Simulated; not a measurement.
La:

```
CELL_PARAMETERS angstrom
3.77000 0.00000 0.00000
-1.88500 3.26492 0.00000
0.00000 0.00000 12.15900
ATOMIC_POSITIONS crystal
La 0.66667 0.33333 0.25000
La 0.33333 0.66667 0.75000
La 0.00000 0.00000 0.50000
La 0.00000 0.00000 0.00000
```

Base run:

| Item | Value |
| --- | --- |
| Program | unnamed code |
| Functional | PBE |
| Potentials or basis | all-electron LAPW, scalar-relativistic |
| Cutoff | 111 eV (chosen from the basis error) |
| Basis error allowed | 0.002 eV/atom |
| k mesh | 8 × 8 × 3 |
| Occupations | fermi-dirac, width 0.05 eV |
| Spin | no spin polarisation |

Its results: pressure -0.2 GPa.

Problem. After a change of settings the same cell gave: pressure -2.3 GPa. Which change was it?
A. functional from PBE to LDA
B. functional from PBE to r2SCAN
C. functional from PBE to PBEsol

Solution. C.

PBEsol binds more tightly than PBE, so the same cell stands under less pressure.

Time and hardware: 4 timed runs behind this (inputs of 4 atoms) took 19 to 32 s of wall time each, on 4 threads of AMD EPYC 7R43 (Zen 3). Of these: LDA band structure, 19 s; PBE band structure, 32 s. Each time covers all that its run computed. The hosts were shared, and the program was a development build.
